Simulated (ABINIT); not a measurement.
# PdPt (R-3m) in ABINIT: relaxation of cell and atoms with r2SCAN

Aim: the relaxation of cell and atoms of PdPt with r2SCAN.

Everything below comes from runs of ABINIT 10.8.3 (patched build). Logs are shortened: lines on timing, memory, paths and dates and some standing lists are left out, and cuts for length are marked. The log counts tension as positive stress, the text compression.

### Step 1. The structure

Symmetry: R-3m, No. 166, trigonal system. The conventional cell has a = 2.767 Å, b = 2.767 Å, c = 13.681 Å, α = 90.00°, β = 90.00°, γ = 120.00°. Pt (site symmetry -3m) is surrounded by 6 Pt at 2.77 Å and 6 Pd at 2.78 Å. Pd (site symmetry -3m) is surrounded by 6 Pd at 2.77 Å and 6 Pt at 2.78 Å.

The cell comes from a database or a generator and needn't be the stable form of this composition.

### Step 2. Relaxation of cell and atoms, r2SCAN

Contents of run.abi:

```
pp_dirpath "./"
pseudos "Pt.GGA_PBE-JTH.xml, Pd.GGA_PBE-JTH.xml"

acell 4.8320469961 4.8320469961 4.8320469961 Angstrom
rprim
     0.2862971529     0.1652937383     0.9437753548
    -0.2862971529     0.1652937383     0.9437753548
     0.0000000000    -0.3305874766     0.9437753548
ntypat 2
znucl 78 46
natom 2
typat 1 2
xred
     0.5000000000     0.5000000000     0.5000000000
     0.0000000000     0.0000000000     0.0000000000
chkprim 0
chksymtnons 0
tolsym 1.0e-6

ecut 26.0
pawecutdg 48.0
pawovlp -1

kptopt 1
ngkpt 9 9 9
nshiftk 1
shiftk 0.0 0.0 0.0

ixc -497498
usekden 1
pawxcdev 0

nband 18
occopt 3
tsmear 0.05 eV

nstep 100
tolvrs 1.0e-7

iomode 3
prtwf 0
prtden 0
prteig 0
prtebands 0
enunit 1

ionmov 2
ntime 60
tolmxf 0.0002
optcell 2
dilatmx 1.08
ecutsm 0.5
```

Potentials or basis: JTH PAW PBE v2.0.

The run is started by

```
$ mpirun --bind-to none -np 4 abinit run.abi > log 2>&1
```

run.abo:

```text
.Version 10.8.3 of ABINIT
 Symmetries : space group R-3 m (#166); Bravais hR (rhombohedral)
================================================================================
 Values of the parameters that define the memory need of the present run
     intxc =       0    ionmov =       2      iscf =      17    lmnmax =      18
     lnmax =       6     mgfft =      48  mpssoang =       3    mqgrid =    3001
     natom =       2  nloc_mem =       2    nspden =       1   nspinor =       1
    nsppol =       1      nsym =      12    n1xccc =       1    ntypat =       2
    occopt =       3   xclevel =       2
       mpw =        1653          nfft =      110592          nkpt =          85
Pmy_natom=         1
 PAW method is used; the additional fine FFT grid is defined by:
   mgfftf=        64    nfftf =    262144
================================================================================
================================================================================

--------------------------------------------------------------------------------
------------- Echo of variables that govern the present computation ------------
--------------------------------------------------------------------------------
 -outvars: echo values of preprocessed input variables --------
            acell      9.1312454501E+00  9.1312454501E+00  9.1312454501E+00 Bohr
              amu      1.95080000E+02  1.06420000E+02
          chkprim           0
      chksymtnons           0
          dilatmx      1.08000000E+00
             ecut      2.60000000E+01 Hartree
           ecutsm      5.00000000E-01 Hartree
           enunit           1
           ionmov           2
                       outvar_i_n : Printing only first  50 k-points.
              ixc     -497498
                       outvar_i_n : Printing only first  50 k-points.
         kptrlatt        9    0    0      0    9    0      0    0    9
          kptrlen      4.70564923E+01
            natom           2
            nband          18
            ngfft          48      48      48
          ngfftdg          64      64      64
             nkpt          85
            nstep         100
             nsym          12
            ntime          60
           ntypat           2
                       prtocc : prtvol=0, do not print more k-points.
           occopt           3
          optcell           2
        pawecutdg      4.80000000E+01 Hartree
          pawovlp     -1.0000000000E+00
         pawxcdev           0
           prtden           0
        prtebands           0
           prteig           0
          prtkden           1
            prtwf           0
            rprim      2.8629715290E-01  1.6529373830E-01  9.4377535480E-01
                      -2.8629715290E-01  1.6529373830E-01  9.4377535480E-01
                       0.0000000000E+00 -3.3058747660E-01  9.4377535480E-01
          spgroup         166
           tolmxf      2.00000000E-04
           tolsym      1.00000000E-06
           tolvrs      1.00000000E-07
           tsmear      1.83746611E-03 Hartree
            typat      1  2
          usekden           1
           useylm           1
                       outvars : Printing only first  50 k-points.
           xangst      0.0000000000E+00  0.0000000000E+00  6.8405503022E+00
                       0.0000000000E+00  0.0000000000E+00  0.0000000000E+00
            xcart      0.0000000000E+00  0.0000000000E+00  1.2926766622E+01
                       0.0000000000E+00  0.0000000000E+00  0.0000000000E+00
             xred      5.0000000000E-01  5.0000000000E-01  5.0000000000E-01
                       0.0000000000E+00  0.0000000000E+00  0.0000000000E+00
            znucl       78.00000   46.00000

================================================================================

 chkinp: Checking input parameters for consistency.

================================================================================
== DATASET  1 ==================================================================

--- !DatasetInfo
iteration_state: {dtset: 1, }
dimensions: {natom: 2, nkpt: 85, mband: 18, nsppol: 1, nspinor: 1, nspden: 1, mpw: 1653, }
cutoff_energies: {ecut:  26.0, pawecutdg:  48.0, }
electrons: {nelect:   2.80000000E+01, charge:   0.00000000E+00, occopt:   3.00000000E+00, tsmear:   1.83746611E-03, }
meta: {optdriver: 0, ionmov: 2, optcell: 2, iscf: 17, paral_kgb: 0, }
...

 Real(R)+Recip(G) space primitive vectors, cartesian coordinates (Bohr,Bohr^-1):
 R(1)=  2.6142496  1.5093377  8.6178444  G(1)=  0.1912595  0.1104237  0.0386794
 R(2)= -2.6142496  1.5093377  8.6178444  G(2)= -0.1912595  0.1104237  0.0386794
 R(3)=  0.0000000 -3.0186754  8.6178444  G(3)=  0.0000000 -0.2208474  0.0386794
 Unit cell volume ucvol=  2.0402499E+02 bohr^3
 Angles (23,13,12)=  3.32728025E+01  3.32728025E+01  3.32728025E+01 degrees

 Coarse grid specifications (used for wave-functions):

 getcut: wavevector=  0.0000  0.0000  0.0000  ngfft=  48  48  48
         ecut(hartree)=     30.326   => boxcut(ratio)=   2.12052

 Fine grid specifications (used for densities):

 getcut: wavevector=  0.0000  0.0000  0.0000  ngfft=  64  64  64
         ecut(hartree)=     55.987   => boxcut(ratio)=   2.08113

--- Pseudopotential description ------------------------------------------------
- pspini: atom type   1  psp file is ./Pt.GGA_PBE-JTH.xml
 Pseudopotential format is: paw10
 basis_size (lnmax)=  6 (lmn_size= 18), orbitals=   0   0   1   1   2   2
 Spheres core radius: rc_sph= 2.51621648
 Shapefunction is SIN type: shapef(r)=[sin(pi*r/rshp)/(pi*r/rshp)]**2
 Radius for shape functions =  2.25451594
 Compensation charge density is not taken into account in XC energy/potential

- pspini: atom type   2  psp file is ./Pd.GGA_PBE-JTH.xml
 Pseudopotential format is: paw10
 basis_size (lnmax)=  6 (lmn_size= 18), orbitals=   0   0   1   1   2   2
 Spheres core radius: rc_sph= 2.51164926
 Shapefunction is SIN type: shapef(r)=[sin(pi*r/rshp)/(pi*r/rshp)]**2
 Radius for shape functions =  2.51164926
 Compensation charge density is not taken into account in XC energy/potential

   2.16801070E+03                                ecore*ucvol(ha*bohr**3)
--------------------------------------------------------------------------------

================================================================================

=== [ionmov= 2] Broyden-Fletcher-Goldfarb-Shanno method (forces)
================================================================================

--- Iteration: ( 1/60) Internal Cycle: (1/1)
--------------------------------------------------------------------------------

---SELF-CONSISTENT-FIELD CONVERGENCE--------------------------------------------
[... 687 lines left out ...]
 Difference of energy with previous step (new-old):
           Absolute (Ha)=-1.62073E-06
           Relative     =-1.77978E-08

 At Broyd/MD step   6, gradients are converged :
  max grad (force/stress) = 9.0979E-05 < tolmxf= 2.0000E-04 ha/bohr (free atoms)

================================================================================

 ----iterations are completed or convergence reached----

 Mean square residual over all n,k,spin=   41.111E-11; max=  46.932E-08
 reduced coordinates (array xred) for    2 atoms
       0.500000000000      0.500000000000      0.500000000000
       0.000000000000      0.000000000000      0.000000000000
 rms dE/dt=  0.0000E+00; max dE/dt=  0.0000E+00; dE/dt below (all hartree)
    1       0.000000000000      0.000000000000      0.000000000000
    2       0.000000000000      0.000000000000      0.000000000000

 cartesian coordinates (angstrom) at end:
    1      0.00000000000000     0.00000000000000     6.83175417055354
    2      0.00000000000000     0.00000000000000     0.00000000000000

 cartesian forces (hartree/bohr) at end:
    1     -0.00000000000000    -0.00000000000000    -0.00000000000000
    2     -0.00000000000000    -0.00000000000000    -0.00000000000000
 frms,max,avg= 0.0000000E+00 0.0000000E+00   0.000E+00  0.000E+00  0.000E+00 h/b

 cartesian forces (eV/Angstrom) at end:
    1     -0.00000000000000    -0.00000000000000    -0.00000000000000
    2     -0.00000000000000    -0.00000000000000    -0.00000000000000
 frms,max,avg= 0.0000000E+00 0.0000000E+00   0.000E+00  0.000E+00  0.000E+00 e/A
 length scales=  9.123252642463  9.123252642463  9.123252642486 bohr
              =  4.827817384427  4.827817384427  4.827817384439 angstroms
 Fermi (or HOMO) energy (eV) =   9.94963   Average Vxc (eV)= -12.98533
 Eigenvalues (   eV  ) for nkpt=  85  k points:
 kpt#   1, nband= 18, wtk=  0.00137, kpt=  0.0000  0.0000  0.0000 (reduced coord)
 -76.50239  -41.48569  -41.22333  -41.22333    0.94808    3.84363    6.34856    6.34856
   6.67589    6.88721    6.88721    8.49201    8.49201    9.93686    9.93686   10.54521
  16.78588   26.42392
 prteigrs : prtvol=0 or 1, do not print more k-points.

--- !EnergyTerms
iteration_state     : {dtset: 1, itime: 6, icycle: 1, }
comment             : Components of total free energy in Hartree
kinetic             :  2.16151000581289E+01
hartree             :  2.23633673195812E+01
xc                  : -6.66918919511245E+00
Ewald energy        : -1.24732039811325E+02
psp_core            :  1.05876328734821E+01
local_psp           : -7.10449527275519E+01
PAW spherical_terms :  5.68177677658393E+01
internal            : -9.10623137169581E+01
'-kT*entropy'       : -9.18979792843867E-04
total_energy        : -9.10632326967509E+01
total_energy_eV     : -2.47795679771893E+03
...

--- !EnergyTermsDC
iteration_state     : {dtset: 1, itime: 6, icycle: 1, }
comment             : '"Double-counting" decomposition of free energy'
band_energy         : -9.71507669019422E+00
Ewald energy        : -1.24732039811325E+02
psp_core            :  1.05876328734821E+01
xc_dc               : -2.08292116609428E+01
PAW spherical_terms :  5.36263568753343E+01
internal            : -9.10623384136458E+01
'-kT*entropy'       : -9.18979792843867E-04
total_energy_dc     : -9.10632573934386E+01
total_energy_dc_eV  : -2.47795746975004E+03
...

--- !EnergyTermsWithPAWCore
iteration_state     : {dtset: 1, itime: 6, icycle: 1, }
comment             : 'Components of total free energy, including PAW core contributions'
Total energy        : -2.34607735617362E+04
Total energy DC     : -2.34607735864329E+04
Total energy (eV)   : -6.38400171017903E+05
Total energy DC (eV): -6.38400171689934E+05
...

 Cartesian components of stress tensor (hartree/bohr^3)
  sigma(1 1)=  9.09792128E-07  sigma(3 2)=  0.00000000E+00
  sigma(2 2)=  9.09789023E-07  sigma(3 1)=  0.00000000E+00
  sigma(3 3)=  5.97767423E-07  sigma(2 1)=  0.00000000E+00

-Cartesian components of stress tensor (GPa)         [Pressure= -2.3707E-02 GPa]
- sigma(1 1)=  2.67670085E-02  sigma(3 2)=  0.00000000E+00
- sigma(2 2)=  2.67669172E-02  sigma(3 1)=  0.00000000E+00
- sigma(3 3)=  1.75869248E-02  sigma(2 1)=  0.00000000E+00

== END DATASET(S) ==============================================================
================================================================================

 -outvars: echo values of variables after computation  --------
            acell      9.1232526425E+00  9.1232526425E+00  9.1232526425E+00 Bohr
           etotal     -9.1063257393E+01
            fcart     -0.0000000000E+00 -0.0000000000E+00 -0.0000000000E+00
                      -0.0000000000E+00 -0.0000000000E+00 -0.0000000000E+00
            rprim      2.8725416929E-01  1.6584627197E-01  9.4338754300E-01
                      -2.8725416929E-01  1.6584627197E-01  9.4338754300E-01
                       0.0000000000E+00 -3.3169254394E-01  9.4338754300E-01
           strten      9.0979212755E-07  9.0978902348E-07  5.9776742317E-07
                       0.0000000000E+00  0.0000000000E+00  0.0000000000E+00
           xangst      1.1750094465E-16  1.1750094465E-16  6.8317541706E+00
                       0.0000000000E+00  0.0000000000E+00  0.0000000000E+00
             xred      5.0000000000E-01  5.0000000000E-01  5.0000000000E-01
                       0.0000000000E+00  0.0000000000E+00  0.0000000000E+00
 Calculation completed.
```

It took 32 min on 4 MPI ranks of Arm Neoverse V1, shared host; peak memory 1.1 GiB.

What came out:

```yaml
Free_energy: -2477.9575 eV
Relaxed_volume: 15.17 Å³/atom
Relaxed_cell: a = 4.828 Å, b = 4.828 Å, c = 4.828 Å, α = 33.39°, β = 33.39°, γ = 33.39°
Space_group_after_relaxing_to_0.05_Å: R-3m (No. 166)
Energy_gained_by_relaxing: 0.1 meV/atom
Ionic_steps: 6
Pressure_after_relaxing: 0.0 GPa
Band_gap_on_the_k_mesh: none (metal or under the smearing width)
Valence_electrons_inside_the_program's_atomic_spheres: Pt 8.60; Pd 16.95
```

Step by step:
| step | energy change (eV) | largest force (eV/Å) | pressure (GPa) | volume (Å³) |
| --- | --- | --- | --- | --- |
| 1 | 0.0000 | 0.0000 | 0.82 | 30.23 |
| 2 | -0.0001 | 0.0000 | 0.24 | 30.31 |
| 3 | -0.0002 | 0.0000 | -0.06 | 30.35 |
| 4 | -0.0002 | 0.0000 | -0.10 | 30.36 |
| 5 | -0.0002 | 0.0000 | -0.08 | 30.35 |
| 6 | -0.0003 | 0.0000 | -0.02 | 30.34 |

Final structure:
```
Pt Pd
1.0
     1.38681    0.80068    4.55450
    -1.38681    0.80068    4.55450
     0.00000   -1.60135    4.55450
Pt Pd
1 1
Direct
  0.50000 0.50000 0.50000
  0.00000 0.00000 0.00000
```

Levels at points of the mesh, in eV from the Fermi level:
```
           k point  band 10  band 11  band 12  band 13  band 14  band 15  band 16  band 17  band 18
(0.00, 0.00, 0.00)    -3.06    -3.06    -1.46    -1.46    -0.01    -0.01     0.60     6.84    16.47
```

Caveat: totals of a meta-GGA on PAW files have another zero than those of a GGA; the PAW data sets were made with another functional, which shifts forces and pressure a little. Spin-orbit coupling is left out, which matters for the levels of Pt.
